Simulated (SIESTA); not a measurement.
**Ta2O5 under changes of volume**

One of the cells (15.344 Å³/atom); the others are scaled copies at fixed shape and fractional positions:

```xyz
7
Lattice="3.4008 0.0000 0.0000 -0.0081 3.8602 0.0000 -0.6999 -0.1083 8.1817" Properties=species:S:1:pos:R:3 pbc="T T T"
Ta    1.3540    3.7874    4.4039
Ta    2.3994   -0.0731    8.0193
O     1.4317   -0.0825    6.3326
O     3.0336    3.7603    3.5191
O     1.5357    0.0221    0.8299
O     1.2914    1.8456    4.4828
O     2.6993    1.8519    7.8392
```

The cell comes from a database or a generator and needn't be the stable form of this composition.

```yaml
Program: SIESTA 5.4.2
Functional: PBEsol
Potentials_or_basis: PseudoDojo 0.4 standard (PBEsol files)
Basis: DZP (energy shift 0.003 Ry; two zetas on semicore shells)
Grid_cutoff: 800 Ry
Energy_shift: 0.003 Ry
k_mesh: 6 × 5 × 3
Occupations: fermi-dirac, width 0.05 eV
Spin: no spin polarisation
```

| volume (Å³/atom) | energy over the lowest point (meV/atom) | pressure (GPa) | gap on the mesh (eV) | largest force (eV/Å) |
| --- | --- | --- | --- | --- |
| 14.423 | 23.09 | 10.8 | 2.49 | 1.339 |
| 14.730 | ? | ? | ? | ? |
| 15.037 | 0.00 | 1.6 | 2.37 | 0.454 |
| 15.344 | 0.86 | -2.4 | 2.31 | 0.406 |
| 15.651 | 8.86 | -5.9 | 2.25 | 0.494 |
| 15.958 | 23.32 | -9.1 | 2.20 | 0.708 |
| 16.265 | 43.57 | -12.0 | 2.15 | 1.033 |

Problem. What does the run at 14.730 Å³/atom give?

Solution. Energy over the lowest point 7.11 meV/atom; pressure 6.0 GPa; gap on the mesh 2.43 eV; largest force 0.869 eV/Å.

Worked out: A Birch-Murnaghan fit of order 3 (a polynomial in V^(-2/3)) to the other rows has its minimum at 15.15 Å³/atom with B0 = V·E''(V) = 197 GPa and B' = 4.2 at fixed shape and positions, which overstates the stiffness. It gives 7.12 meV/atom at 14.730 Å³/atom, against the run's 7.11, and -dE/dV = 5.9 GPa, against 6.0. A straight line through the other rows of the gap, of slope -2.85 eV per unit of ln V, gives 2.43 eV, against the run's 2.43.

Energies are extrapolated to zero smearing.

Caveats: short orbitals over semicore shells can move pressures by several GPa; spin-orbit coupling is left out, which moves the levels of the heavy elements; an odd mesh through Γ misses points on the zone boundary, where band edges often lie; the basis of atomic orbitals isn't converged, which shifts pressures, moduli and gaps; forces of over 1 eV/Å show positions far from the minimum, so gaps and moduli don't describe the material at rest (some runs).

Cost: 7 timed runs behind this (PBEsol single point; inputs of 7 atoms) needed 4.3 to 5.7 min of wall time each (median 4.9 min), on one thread of Intel Xeon at 2.5 GHz (Skylake/Cascade Lake). Launch command of the longest: `siesta Ta2O5.fdf > Ta2O5.out 2>&1`. The hosts were shared with other jobs, which can slow a run.
